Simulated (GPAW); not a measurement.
Runs of GPAW 26.7.0 on SrC2. It takes space group I4/mmm (No. 139, tetragonal). The conventional cell has a = 4.114 Å, b = 4.114 Å, c = 6.766 Å, α = 90.00°, β = 90.00°, γ = 90.00°. Around Sr (site symmetry 4/mmm) lie 10 C at 2.79 to 2.97 Å. C (site symmetry 4mm) is surrounded by 1 C at 1.19 Å. 

```csv
task,level,potentials or basis,k mesh,cutoff (eV),smearing,band path,band points,response ecut,response k mesh,response bands,gap on the mesh (eV),pressure (GPa),largest force (eV/Å)
band structure,r2SCAN,"GPAW PAW data sets (gpaw-data 1.2.1), pw",7 × 7 × 7,800,fermi-dirac 0.05 eV,"GXYSGZS1NPY1Z,XP",60,-,-,-,(b),6.0,6.04
dielectric tensor,LDA,"the program's PAW data sets (release 1.2.1) made for this functional, pw",7 × 7 × 7,600,fermi-dirac 0.001 eV,-,-,80 eV,18 × 18 × 18,39,1.85,-,-
band structure,PBEsol,"PAW data sets generated in the run's folder for this functional, pw",7 × 7 × 7,800,fermi-dirac 0.05 eV,"GXYSGZS1NPY1Z,XP",60,-,-,-,(a),5.2,6.72
single point,PBEsol,"PAW data sets generated in the run's folder for this functional, pw",9 × 9 × 9,800,fermi-dirac 0.05 eV,-,-,-,-,-,1.86,5.2,6.72
band structure,LDA,"the program's PAW data sets (release 1.2.1) made for this functional, pw",7 × 7 × 7,800,fermi-dirac 0.05 eV,"GXYSGZS1NPY1Z,XP",60,-,-,-,1.85,2.7,6.10
```

Alike in all rows: no spin polarisation; cell as given.

Task: Estimate the missing entries.

Result: (a) 1.88; (b) 2.34.

Caveats: forces of over 1 eV/Å show positions far from the minimum, so gaps and moduli don't describe the material at rest (some runs); the PAW data sets were made with another functional, which shifts forces and pressure a little (some runs); the long-wavelength limit can be off by a per cent or two (some runs); an odd mesh through Γ misses points on the zone boundary, where band edges often lie (some runs).

A k mesh can miss the band edges, and the runs leave out spin-orbit coupling on Sr.

Not every run made on this cell is shown here.

Timing: 5 timed runs behind this (inputs of 3 atoms) took 84 s to 30 min of wall time each (median 1.7 min), on one thread of Arm Neoverse V1 or Arm Neoverse V2. Among them: PBEsol single point, 84 s; LDA band structure, 98 s; PBEsol band structure, 1.7 min; r2SCAN band structure, 5.9 min. This isn't a like-for-like benchmark. The hosts were shared with other jobs, which can slow a run.
